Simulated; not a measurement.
Crystal: TiAu.

```xyz
2
Lattice="2.9865 0.0000 0.0000 -1.4932 2.5864 0.0000 0.0000 0.0000 4.5540" Properties=species:S:1:pos:R:3 pbc="T T T"
Au    0.0000    1.7242    2.2770
Ti    0.0000    0.0000    0.0000
```

Measurements of this composition are mostly on another form, of space group No. 51.

```yaml
Program: an electronic-structure code
Task: single point
Functional: PBEsol
Potentials_or_basis: all-electron LAPW, scalar-relativistic
Cutoff: 238 eV (chosen from the basis error)
Basis_error_allowed: 0.001 eV/atom
k_mesh: 10 × 10 × 6
Occupations: fermi-dirac, width 0.05 eV
Spin: no spin polarisation
```

On this cell: pressure -7.3 GPa; largest force under 0.003 eV/Å; band gap on the k mesh none (metal or under the smearing width).

The same run follows on a disturbed copy (atoms moved at random, drawn with an rms of 0.05 Å):

```xyz
2
Lattice="2.9865 0.0000 0.0000 -1.4932 2.5864 0.0000 0.0000 0.0000 4.5540" Properties=species:S:1:pos:R:3 pbc="T T T"
Au   -0.0238    1.6998    2.2946
Ti    0.0233    0.0347   -0.0276
```

Q: What does the disturbed cell give?

A: The energy (extrapolated to zero smearing) moves by +5.7 meV/atom; pressure -7.1 GPa; largest force 0.277 eV/Å; band gap on the k mesh none (metal or under the smearing width).

Forces in eV/Å, atoms in the order of the input:
```
Au   0.091  0.128 -0.228
Ti  -0.091 -0.128  0.228
```

Stress tensor (GPa, compression positive):
```
-7.69 -0.63 -0.07
-0.63 -6.17 -0.12
-0.07 -0.12 -7.30
```

Time and hardware: of two timed runs behind this (PBEsol single point; inputs of 2 atoms), the shorter needed 28 s of wall time and the longer 2.2 min, on one thread of Arm Neoverse V2. Launch command: `dft run input.yaml --threads 1 --pin off --max-ram 3072MiB --backend cpu --events-out ev --progress --plain --runs-dir out`. The hosts were shared with other jobs. The program was a development build.
